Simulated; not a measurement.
# MoS2 (P-3m1): notebook

Runs on MoS2. Level: LDA. Tasks: elastic constants, band structure.

Everything below comes from runs of the program. Logs are shortened: lines on timing, memory, paths and dates and some standing lists are left out, and cuts for length are marked.

## 1. Starting point

Symmetry: P-3m1, No. 164, trigonal system. Conventional cell: a = 3.227 Å, b = 3.227 Å, c = 6.312 Å, α = 90.00°, β = 90.00°, γ = 120.00°. Mo (site symmetry -3m) is surrounded by 6 S at 2.42 Å. S (site symmetry 3m) has 3 Mo at 2.42 Å as nearest neighbours.

Measurements of this composition are mostly on another form, of space group No. 194.

## 2. Elastic constants, LDA

Contents of input.yaml:

```yaml
crystal:
  lattice:
    - [3.2274645616, 0.0, 0.0]
    - [-1.6137322808, 2.7950663001, 0.0]
    - [0.0, 0.0, 6.31247342]
  atoms:
    - { symbol: Mo, position: [0.0, 0.0, 0.5] }
    - { symbol: S, position: [0.6666666667, 0.3333333333, 0.74468068] }
    - { symbol: S, position: [0.3333333333, 0.6666666667, 0.25531932] }
hamiltonian:
  xc: lda
  pseudopotentials: { kind: paw }
kpoints:
  mp_grid: { grid: [7, 7, 3] }
scf:
  occupations: { method: fermi_dirac, width: 0.05 }
output:
  forces: true
  stress: true
elastic:
  mode: relaxed_ion
  stencil: two_point
```

Potentials or basis: built-in PAW.

Started as:

```sh
> dft run input.yaml --threads 2 --pin off --max-ram 5632MiB --backend cpu --events-out ev --progress --plain --runs-dir out
```

The program printed:

```text
Warning: RAYON_NUM_THREADS=2 ignored (pool sized by the plan → 2); use --threads N
Engine: dft, x86_64-unknown-linux-gnu
Pseudopotentials: kind: paw
Pseudopotential: Mo, paw, valence charge 14, recommended cutoff 420 eV (normal), Mo.paw
Pseudopotential: S, paw, valence charge 6, recommended cutoff 420 eV (normal), S.paw
Functional definition: SPW92
  exchange = slater_x
  correlation = pw_c
Crystal: 3 atoms, lattice volume = 56.945 Å³
Basis set: ecut = 420 eV, 1137 PW (Γ)
Bands: 17, of which v1, the nominal top of the filled ones, is band 13 counted from 1 (12 counted from 0)
Symmetry: 12 space group operations
Space group: P-3m1 (ITA 164), of the structure as read, at distance tolerance 3.8e-5 Å
k-points: 20 of 147
Non-local potential: Mo, projectors of the file, l = 0: 3, l = 1: 2, l = 2: 2, l = 3: 1
Non-local potential: S, projectors of the file, l = 0: 2, l = 1: 2, l = 2: 2
PAW form: soft (Blöchl's): semilocal exchange-correlation on the pseudo side does not see the compensation charge
PAW frozen core: Mo, regenerated for the run's functional, and the local potential with it (the file was generated under x = pbe(κ = 0.804, μ = 0.2195149727645171), c = pbe(β = 0.06672455060314922))
PAW frozen core: S, regenerated for the run's functional, and the local potential with it (the file was generated under x = pbe(κ = 0.804, μ = 0.2195149727645171), c = pbe(β = 0.06672455060314922))
PAW one-centre angular grid: Mo, 590 points (default); XC on 64 Gauss nodes
PAW one-centre angular grid: S, 110 points (default); XC on 64 Gauss nodes
Initial density: superposition of atomic densities (neutral atoms: chi_scale 0, normalization atom), corrected by the library's trained network
Initial wavefunctions: pseudopotential atomic-orbital guess
Functional: x = slater, c = lda
SCF iter   1: F=—  HF=-6583.958252 eV  |F-HF|=—  |Δ(HF+E_count)|=         —  Δρ=7.51e-3  dr2=1.49e-2  ethr=1.77e-3  ⟨swp⟩=6.0  Hψ=1835  notcnv=0
preconditioner: auto → LDOS  [metal: Δε(μ)=0.049 eV  Ē_g=7.772 eV  σ=0.050 eV  W_gap=0.24  n_scr=10 (ndim 8)  ℏωp=20.9 eV  f_vac=0.025  D(μ)=1.90/eV (n_scr^D=22)  β→1.0]
SCF iter   2: F=—  HF=-6583.955867 eV  |F-HF|=—  |Δ(HF+E_count)|=   2.39e-3  Δρ=2.80e-3  dr2=3.07e-3  ethr=5.72e-5  ⟨swp⟩=2.3  Hψ=780  notcnv=0
SCF iter   3: F=—  HF=-6583.954732 eV  |F-HF|=—  |Δ(HF+E_count)|=   1.14e-3  Δρ=6.23e-4  dr2=2.14e-4  ethr=1.18e-5  ⟨swp⟩=2.0  Hψ=596  notcnv=0
SCF iter   4: F=—  HF=-6583.954680 eV  |F-HF|=—  |Δ(HF+E_count)|=   5.22e-5  Δρ=1.35e-4  dr2=7.12e-6  ethr=8.21e-7  ⟨swp⟩=2.3  Hψ=556  notcnv=0
SCF iter   5: F=—  HF=-6583.954677 eV  |F-HF|=—  |Δ(HF+E_count)|=   2.29e-6  Δρ=2.62e-5  dr2=5.19e-7  ethr=2.74e-8  ⟨swp⟩=2.1  Hψ=531  notcnv=0
SCF iter   6: F=—  HF=-6583.954679 eV  |F-HF|=—  |Δ(HF+E_count)|=   1.46e-6  Δρ=7.66e-6  dr2=3.14e-8  ethr=1.99e-9  ⟨swp⟩=2.0  Hψ=497  notcnv=0
[... 320 lines left out ...]
  P = ⅓ Tr σ = -4.7229 GPa (-47.229 kbar)
--- Band table (eV; the first three rows and the last of 20) ---
  k-point 0: bands = ["-51.7821", "-25.8746", "-25.8422", "-25.8422", "-4.9364", "-3.4426", "3.1666", "5.7606", "5.7606", "8.0624", "8.8035", "8.8683", "8.8683", "9.5677", "9.5677", "13.1170", "13.1170"]
  k-point 1: bands = ["-51.7821", "-25.8747", "-25.8422", "-25.8422", "-4.8115", "-3.6538", "3.7082", "5.7670", "5.7670", "6.6682", "8.8636", "8.8636", "9.5190", "9.5190", "9.6875", "13.2330", "13.2330"]
  k-point 2: bands = ["-51.7761", "-25.9058", "-25.8621", "-25.8567", "-4.6312", "-3.3847", "3.5531", "5.1785", "5.9173", "7.3172", "8.1138", "8.3996", "8.7559", "9.9304", "10.2770", "12.5526", "13.0287"]
  k-point 19: bands = ["-51.7474", "-26.1070", "-26.0214", "-25.8022", "-2.9790", "-2.7934", "3.9622", "4.2963", "5.1690", "5.6739", "6.1623", "6.5627", "9.9728", "10.1453", "11.0310", "12.5937", "13.8671"]
--- Elastic constants: 3 strain directions × 2 members + reference (group order 12) ---
  dense FFT box of the reference and of every strained cell: 24×24×45
  strains applied: 11, 33, 23; error gains: componentwise 1.00 (the most a stress slope's error grows in a printed constant), spectral 1.41 (1 for all six strains in a standard setting)
  reference relaxed by the batch: 4 steps; max|allowed force component| 1.78e-1 eV/Å at the deck's positions, 1.22e-6 at the last accepted step, 1.21e-6 by the solve of record
  largest displacement 1.2e-2 Å; the constants are those of the deck's cell at these positions:
  atoms:
    - { symbol: Mo, position: [5.6994165494428634e-36, 1.4714008400752127e-35, 0.49999999999999994] }
    - { symbol: S, position: [0.6666666666666665, 0.33333333333333326, 0.7428240034436788] }
    - { symbol: S, position: [0.33333333333333326, 0.6666666666666665, 0.25717599655632106] }
  C = ∂σ_k/∂η_j (tension-positive GPa; Voigt order 11 22 33 23 13 12):
       153.555      1.290     -1.537      1.980      0.000      0.000
         1.290    153.555     -1.537     -1.980     -0.000      0.000
         2.182      2.182     -3.668      0.000      0.000     -0.000
         1.977     -1.977     -0.000      4.611      0.000      0.000
         0.000     -0.000      0.000      0.000      4.611      1.977
         0.000      0.000     -0.000      0.000      1.980     76.132
  reference stress σ⁰ (GPa):      5.966      5.966      2.237      0.000      0.000     -0.000
  C* (energy form; C + prestress term) asymmetry max|C*_kj − C*_jk| = 9.003e-3 GPa — a small one proves nothing (zero by symmetry where the batch's group is 432, −43m or m−3m); a large one is finite-difference/SCF noise where every solve meets its electron count
  moduli (Voigt/Reuss/Hill, GPa): K = 34.15/-3.89/15.13   G = 37.17/47.81/42.49   E = 65.84   ν = -0.225
  mechanically stable: NO (min eigenvalue of sym C = -3.67 GPa)
  the cell is mechanically unstable, and its weakest contacts join parallel layers: if it is meant as a slab among its images, read the layer's verdict in place of the crystal's
  the layer in its plane, per area (N/m: the tensor there times 6.3125 Å, the cell's volume per area; the error gains are the tensor's), 1 along (1.000, 0.000, 0.000), 2 along (-0.000, 1.000, 0.000):
    C11 = 96.93   C22 = 96.93   C12 = 0.81   C66 = 48.06   C16 = 0.00   C26 = 0.00
  moduli of the layer (Voigt/Reuss/Hill, N/m): K = 48.87/48.87/48.87   G = 48.06/48.06/48.06   E = 96.92   ν = 0.008
  mechanically stable in its plane: yes (min eigenvalue of those constants = 48.06 N/m; a buckling out of the plane is not judged)
  strain η (Voigt 11):  stress-route row diagonal C_11 = 153.55 GPa, energy-path curvature d²(F+E_count+ΔE)/dδ²/Ω₀ = 153.55 GPa
         δ    σ_11 (GPa)             F (eV)   n_scf  n_hpsi   n_pw
    -2.000e-3       5.6559       -6583.9609022       2    7340   1149   relax 4 steps, max|allowed force component| 7.65e-6 eV/Å
     2.000e-3       6.2701       -6583.9524192       2    7323   1149   relax 3 steps, max|allowed force component| 1.28e-6 eV/Å
  strain η (Voigt 33):  stress-route row diagonal C_33 = -3.67 GPa, energy-path curvature d²(F+E_count+ΔE)/dδ²/Ω₀ = -3.65 GPa
         δ    σ_33 (GPa)             F (eV)   n_scf  n_hpsi   n_pw
    -2.000e-3       2.2443       -6583.9583658       2    3318   1149   relax 3 steps, max|allowed force component| 3.75e-7 eV/Å
     2.000e-3       2.2296       -6583.9551851       2    3332   1149   relax 3 steps, max|allowed force component| 2.48e-7 eV/Å
  strain η (Voigt 23):  stress-route row diagonal C_44 = 4.61 GPa, energy-path curvature d²(F+E_count+ΔE)/dδ²/Ω₀ = 2.55 GPa
         δ    σ_23 (GPa)             F (eV)   n_scf  n_hpsi   n_pw
    -2.000e-3      -0.0091       -6583.9567704       2    7339   1149   relax 3 steps, max|allowed force component| 3.59e-5 eV/Å
     2.000e-3       0.0093       -6583.9567703       2    7328   1149   relax 3 steps, max|allowed force component| 7.00e-7 eV/Å
```

elastic.tsv:

```text
# convention: tension-positive GPa; Voigt order 11 22 33 23 13 12; engineering shear strains; stresses and constants hold the Pulay correction, whose part of sigma0, of c and of each member's stress the lines and columns named pulay_correction_..._gpa give (of c_energy it is that of c and, on the columns of strains 1 to 3, that of sigma0; of a layer's constants it is that of c in the plane, times a tenth of its plane spacing in ang); where a line pulay_correction_withheld stands none holds it
[... 30 lines left out ...]
6	4.1486768519e-60	8.2973537038e-61	-3.3658065289e-29	7.4735918097e-45	1.9800564322e0	7.6132297654e1	-1.0190889205e-15	-1.0190889205e-15	-1.0190889205e-15	7.4735918097e-45	1.9800564322e0	7.6132297654e1	0.0000000000e0	0.0000000000e0	0.0000000000e0	0.0000000000e0	1.0341936949e-3	-1.7017728235e-2
```

Wall time 46 s (2 threads of Intel Xeon at 2.50GHz (Skylake/Cascade Lake), shared host); peak memory 0.39 GiB.

What came out:

- Free energy: -6583.9568 eV
- Pressure: -4.7 GPa
- Band gap on the k mesh: none (metal or under the smearing width)
- Voigt bulk modulus: 34 GPa

Elastic tensor in Voigt notation (GPa, in the Cartesian axes of the cell as first typed):
```
154   1  -2   2   0   0
  1 154  -2  -2   0   0
  2   2  -4   0   0   0
  2  -2   0   5   0   0
  0   0   0   0   5   2
  0   0   0   0   2  76
```

Caveat: the cell is more than 3 GPa from zero pressure, which shifts response properties; the elastic tensor has a negative eigenvalue, so either the cell is unstable as it stands or the mesh is too thin; the PAW data sets come from PBE, with cores solved anew for the run's functional, which leaves a small shift of forces and pressure.

## 3. Band structure, LDA, spin-orbit coupling, no magnetisation

input.yaml, as its differences from that of step 2:

```diff
@@ -11,7 +11,17 @@
   xc: lda
-  pseudopotentials: { kind: paw }
+  pseudopotentials: { kind: paw_fr }
+magnetization:
+  noncollinear: true
+  spin_orbit: true
 kpoints:
   mp_grid: { grid: [7, 7, 3] }
+  band_path:
+    path:
+      - [[0.0, 0.0, 0.0], [0.5, 0.0, 0.0], [0.3333333333, 0.3333333333, 0.0], [0.0, 0.0, 0.0], [0.0, 0.0, 0.5], [0.5, 0.0, 0.5], [0.3333333333, 0.3333333333, 0.5], [0.0, 0.0, 0.5]]
+      - [[0.5, 0.0, 0.5], [0.5, 0.0, 0.0]]
+      - [[0.3333333333, 0.3333333333, 0.0], [0.3333333333, 0.3333333333, 0.5]]
+    npoints: 14
 scf:
   occupations: { method: fermi_dirac, width: 0.05 }
+  n_extra_bands: 7
 output:
@@ -19,4 +29,3 @@
   stress: true
-elastic:
-  mode: relaxed_ion
-  stencil: two_point
+  eigenvalues: true
+  fatbands: true
```

Potentials or basis: built-in PAW.

Started as:

```sh
> dft run input.yaml --threads 2 --pin off --max-ram 5632MiB --backend cpu --events-out ev --progress --plain --runs-dir out
```

It took 37 s on 2 threads of Intel Xeon at 2.50GHz (Skylake/Cascade Lake), shared host; peak memory 0.53 GiB.

Results (log left out):

| Property | Result |
| --- | --- |
| Free energy | -6585.0945 eV |
| Pressure | -5.7 GPa |
| Largest force | 0.176 eV/Å |
| Band gap on the k mesh | none (metal or under the smearing width) |

Forces on the atoms (eV/Å):
```
Mo   0.000  0.000  0.000
S    0.000  0.000 -0.176
S    0.000  0.000  0.176
```

Stress tensor (GPa, compression positive):
```
-6.72  0.00  0.00
 0.00 -6.72  0.00
 0.00  0.00 -3.77
```

Levels at the corners of the path, in eV from the Fermi level:
| point | band 22 | band 23 | band 24 | band 25 | band 26 | band 27 | band 28 | band 29 | band 30 | band 31 |
| --- | --- | --- | --- | --- | --- | --- | --- | --- | --- | --- |
| Γ | -1.22 | -1.05 | -1.05 | -1.02 | -1.02 | -0.40 | -0.40 | -0.31 | -0.31 | 3.11 |
| M | -3.24 | -1.81 | -1.81 | -1.79 | -1.79 | 0.83 | 0.83 | 1.60 | 1.60 | 3.55 |
| K | -3.91 | -3.49 | -3.49 | 0.50 | 0.50 | 0.69 | 0.69 | 0.79 | 0.79 | 2.73 |
| Γ | -1.22 | -1.05 | -1.05 | -1.02 | -1.02 | -0.40 | -0.40 | -0.31 | -0.31 | 3.11 |
| A | -1.07 | -1.05 | -1.05 | -0.47 | -0.47 | -0.38 | -0.38 | -0.13 | -0.13 | 3.27 |
| L | -2.43 | -2.19 | -2.19 | -1.65 | -1.65 | 0.83 | 0.83 | 1.62 | 1.62 | 3.22 |
| H | -3.85 | -3.84 | -3.84 | 0.21 | 0.21 | 0.30 | 0.30 | 0.53 | 0.53 | 3.50 |
| A | -1.07 | -1.05 | -1.05 | -0.47 | -0.47 | -0.38 | -0.38 | -0.13 | -0.13 | 3.27 |
| L | -2.43 | -2.19 | -2.19 | -1.65 | -1.65 | 0.83 | 0.83 | 1.62 | 1.62 | 3.22 |
| M | -3.24 | -1.81 | -1.81 | -1.79 | -1.79 | 0.83 | 0.83 | 1.60 | 1.60 | 3.55 |
| K | -3.91 | -3.49 | -3.49 | 0.50 | 0.50 | 0.69 | 0.69 | 0.79 | 0.79 | 2.73 |
| H | -3.85 | -3.84 | -3.84 | 0.21 | 0.21 | 0.30 | 0.30 | 0.53 | 0.53 | 3.50 |

Caveat: the PAW data sets come from PBE, with cores solved anew for the run's functional, which leaves a small shift of forces and pressure.
